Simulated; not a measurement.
MnGaGe:

```
Ge Ga Mn
1.0
     3.94596    0.00000    0.00000
     0.00000    3.94596    0.00000
     0.00000    0.00000    5.91088
Ge Ga Mn
2 2 2
Cartesian
  1.9730 0.0000 4.2502
  0.0000 1.9730 1.6606
  1.9730 0.0000 1.7510
  0.0000 1.9730 4.1599
  1.9730 1.9730 0.0000
  0.0000 0.0000 0.0000
```

The cell is a database's computed one.

Base run:

- Program: an electronic-structure code
- Functional: PBEsol
- Potentials or basis: built-in PAW
- Cutoff: 420 eV (not typed: the program's choice for these potentials)
- k mesh: 6 × 6 × 4
- Occupations: fermi-dirac, width 0.05 eV
- Spin: collinear spin, ferromagnetic start
- Starting moments: [0.0, 0.0, 0.0, 0.0, 2.0, 2.0] μB
- Fixed moment: 4 μB

Its results: pressure -6.6 GPa; site moments Ge -0.06; Ga -0.03; Mn +2.06 μB; largest force 0.409 eV/Å.

**Question.** After a change of settings the same cell gave: pressure -0.7 GPa; site moments Ge -0.04; Ga -0.00; Mn +2.89 μB; largest force 0.041 eV/Å. Which change was it?
A. fixed moment from 4 μB to 8 μB; moments at the start from [0.0, 0.0, 0.0, 0.0, 2.0, 2.0] to [0.0, 0.0, 0.0, 0.0, 4.0, 4.0]
B. fixed moment from 4 μB to 6 μB; moments at the start from [0.0, 0.0, 0.0, 0.0, 2.0, 2.0] to [0.0, 0.0, 0.0, 0.0, 3.0, 3.0]
C. fixed moment from 4 μB to 16 μB; moments at the start from [0.0, 0.0, 0.0, 0.0, 2.0, 2.0] to [0.0, 0.0, 0.0, 0.0, 8.0, 8.0]
D. fixed moment from 4 μB to 12 μB; moments at the start from [0.0, 0.0, 0.0, 0.0, 2.0, 2.0] to [0.0, 0.0, 0.0, 0.0, 6.0, 6.0]

**Answer.** B.

Caveats: the total moment is fixed, so each spin has its own Fermi level; the PAW data sets come from PBE, with cores solved anew for the run's functional, which leaves a small shift of forces and pressure; the thresholds are loose for stress.

Run times: 7 timed runs behind this (PBEsol single point; inputs of 6 atoms) needed 10 to 21 s of wall time each (median 15 s), on 2 threads of Arm Neoverse V2. Launch command: `dft run input.yaml --threads 2 --pin off --max-ram 5632MiB --backend cpu --events-out ev --progress --plain --runs-dir out`. The hosts were shared, so the times are rough. The program was a development build.
